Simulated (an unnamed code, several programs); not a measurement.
CsHgCl₃ (started from an entry of an open crystallographic database), relaxed with r2SCAN in the unnamed code (plane waves, PAW): it is cubic, Pm-3m (No. 221); a = 5.322 Å in the conventional setting, 30.16 Å³ an atom. Around Cs lie 12 Cl at 3.76 Å; around Hg lie 6 Cl at 2.66 Å; around Cl lie 2 Hg at 2.66 Å and 4 Cs at 3.76 Å. The cell was then scaled with its shape and fractional coordinates held. No spin polarisation and no zero-point or thermal motion.

```csv
V (Å³/atom),E (meV/atom)
28.347,13.37
30.156,0.00
31.061,2.57
31.965,9.95
```

Problem. Pass a cubic E = c₀ + c₁u + c₂u² + c₃u³, with u = V − 30.382 Å³, through these points.

Solution. c₀ = 0.13, c₁ = +1.378, c₂ = 3.408, c₃ = -0.2285 (meV and Å³).

Problem. Where is the minimum, and what bulk modulus follows?

Solution. dE/du = 0 at u = -0.198, so V₀ = 30.18 Å³. B = V₀ d²E/dV² = 30.18 × (2c₂ + 6c₃u) = 30.18 × 7.088 = 214 meV/Å³, and 1 meV/Å³ is 0.16022 GPa: 34 GPa. A third-order Birch-Murnaghan fit to all five points gives 30.18 Å³ and 34 GPa.

Problem. Predict the energy and the pressure at the withheld volume, 29.251 Å³.

Solution. With u = -1.131: E ≈ 3.26 meV and P = −dE/dV ≈ +1.15 GPa. The run gives 3.21 meV and, from its stress, +1.15 GPa.

Timing: 5 of the runs behind this (r2SCAN single point; inputs of 5 atoms) needed 4.5 to 4.6 s of wall time each (median 4.5 s), on 2 threads of Arm Neoverse V1. Launch command: `dft run input.yaml --threads 2 --pin off --max-ram 3686MiB --backend cpu --events-out ev --progress --plain --runs-dir out`. The hosts were shared with other jobs. The unnamed code was a development build.
